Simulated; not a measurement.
## K3LuSi2O7, one structure, two calculations

Cell: an entry of the Crystallography Open Database (COD), ions relaxed with PBE at fixed cell.

Space group P6_3/mmc (No. 194); a = 5.7116, c = 13.8883 Å, γ = 120.00°.

| site | Wyckoff | site symmetry | x | y | z |
| --- | --- | --- | --- | --- | --- |
| K1 | 2b | -6m2 | 0.0000 | 0.0000 | 0.2500 |
| K3 | 4f | 3m. | 0.3333 | 0.6667 | 0.0926 |
| Lu | 2a | -3m. | 0.0000 | 0.0000 | 0.0000 |
| Si | 4f | 3m. | 0.6667 | 0.3333 | 0.1313 |
| O13 | 12k | .m. | 0.3539 | 0.1769 | 0.0955 |
| O25 | 2d | -6m2 | 0.6667 | 0.3333 | 0.2500 |

One atom of each set is listed.

First run. Computed with an electronic-structure code: DFT, PBE, plane waves and PAW, scalar-relativistic, 420 eV cutoff, Γ-centred 5×5×2 k-points, Fermi–Dirac smearing 0.02 eV.

| site | V_zz (10²¹ V/m²) | η |
| --- | --- | --- |
| K1 | -3.95 | 0.00 |
| K3 | 4.17 | 0.00 |
| Lu | -3.28 | 0.00 |
| Si | 2.49 | 0.00 |
| O13 | 4.65 | 0.05 |
| O25 | 8.88 | 0.00 |

Second run. The same atoms and settings, except that the functional is r2SCAN and the cutoff is 500 eV.

Problem. What does the second run give?

Solution. 

```
site   V_zz     η  change of V_zz
  K1  -4.21  0.00           -0.26
  K3   4.32  0.00           +0.15
  Lu  -3.59  0.00           -0.31
  Si   2.52  0.00           +0.03
 O13   4.54  0.06           -0.11
 O25   8.72  0.00           -0.16
```

The largest change of V_zz is on Lu, from -3.28 to -3.59. In per cent, |V_zz| changes by +4 to +7 on K, +10 on Lu, +1 on Si, -2 on O (all sites that start above 0.5).

Without spin–orbit coupling the gradients at and beside Lu can be off by some per cent, at some sites by more.
For the first run: At this cell the principal stresses reach 5 GPa in size with PBE, which can matter for small gradients.
For the second run: The largest force is 0.4 eV/Å, so the atoms aren't at the calculated equilibrium and relaxing them would move these values.

Of two timed runs behind this (inputs of 26 atoms), the shorter needed 1.7 min of wall time and the longer 3.1 min, on one thread of Arm Neoverse V2. Launch command: `dft run input.yaml --threads 1 --pin off --max-ram 3072MiB --backend cpu --events-out ev --progress --plain --runs-dir out`. The hosts were shared, so the times are rough. The program was a development build.
